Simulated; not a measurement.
**What a change of settings does: LiC**

First run: DFT, PBE, PAW with the program's default frozen-core files, scalar-relativistic.

Command: `dft run input.yaml --threads 1 --pin off --max-ram 3072MiB --backend cpu --events-out ev --progress --plain --runs-dir out` It took 1.8 s on 1 thread of AMD EPYC 7R43 64-Core Processor (Zen 3) (shared host), peak memory 0.37 GiB.

```yaml
crystal:
  lattice:
    - [-1.7957648887, 2.4009908854, 2.6653780555]
    - [1.7957648887, -2.4009908854, 2.6653780555]
    - [1.7957648887, 2.4009908854, -2.6653780555]
  atoms:
    - { symbol: Li, position: [0.73930556, 0.23930556, 0.5] }
    - { symbol: Li, position: [0.26069444, 0.76069444, 0.5] }
    - { symbol: C, position: [0.863231263, 0.0, 0.863231263] }
    - { symbol: C, position: [0.136768737, 0.0, 0.136768737] }
kpoints:
  mp_grid: { grid: [7, 7, 7] }
scf:
  occupations: { method: fermi_dirac, width: 0.03 }
hamiltonian:
  xc: pbe
  pseudopotentials: { kind: paw }
output:
  forces: true
  stress: true
  eigenvalues: true
  populations: true
```

The cell is Materials Project entry mp-1378, used as a structure alone.

This run: one bond, the shortest of the undistorted cell, set to 1.314 Å.

It converges in 6 SCF iterations at a pressure of -3.96 GPa, largest force 3.770 eV/Å, cutoff 420 eV.

The input is then changed:

```diff
 kpoints:
-  mp_grid: { grid: [7, 7, 7] }
+  mp_grid: { grid: [2, 2, 2] }
 scf:
```

Question: Predict the outcome of the changed run.

Answer: It converges in 6 SCF iterations at a pressure of -3.08 GPa, largest force 4.511 eV/Å, cutoff 420 eV, free energy +56.5 meV/atom against the first run's. Some of the changed settings are coarser than converged work would use.
